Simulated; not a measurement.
## CeO2: equation of state with LDA

**What was measured.**

From “Atomistic and experimental study on thermal conductivity of bulk and porous cerium dioxide”, 2019, pmc:6474893, for a bulk crystal of CeO2 at 300 K: bulk modulus 204 GPa.

The system is CeO2.

```
CELL_PARAMETERS angstrom
0.00000 2.70365 2.70365
2.70365 0.00000 2.70365
2.70365 2.70365 0.00000
ATOMIC_POSITIONS crystal
Ce 0.00000 0.00000 0.00000
O 0.75000 0.75000 0.75000
O 0.25000 0.25000 0.25000
```

* Program: an electronic-structure code
* Task: equation of state
* Functional: LDA
* Potentials or basis: built-in PAW
* Cutoff: 420 eV
* Density cutoff: 1680 eV
* k mesh: 9 × 9 × 9
* Occupations: fermi-dirac, width 0.05 eV
* Spin: collinear spin, ferromagnetic start
* Starting moments: [1.0, 0.0, 0.0] μB

- Equilibrium volume: 12.82 Å³/atom
- Bulk modulus: 206 GPa
- Pressure derivative of the bulk modulus: 4.5 (rough: it moves with the points fitted)

Energy against volume, from the lowest point:
```
volume (Å³/atom)  energy (meV/atom)
          12.385               9.87
          12.648               1.18
          12.912               0.00
          13.175               5.44
          13.439              17.05
          13.702              34.03
          13.966              55.70
```

All runs of the series together: 42 s on 2 threads of Arm Neoverse N1, on a shared host.

A measured bulk modulus of CeO2 is 204 GPa (300 K; quoted in “Atomistic and experimental study on thermal conductivity of bulk and porous cerium dioxide”, 2019, pmc:6474893); the calculated 206 GPa misses it by +1.2 %. The fit is for a static lattice scaled at fixed shape and fixed fractional positions. The cell as given is a measured one (13.18 Å³/atom); LDA puts the equilibrium volume -2.7 % from it, thermal expansion not counted.

Caveat: without U or exact exchange the f levels are misplaced, which can shift volumes. The state reached can hang on the start; a lower one may exist.
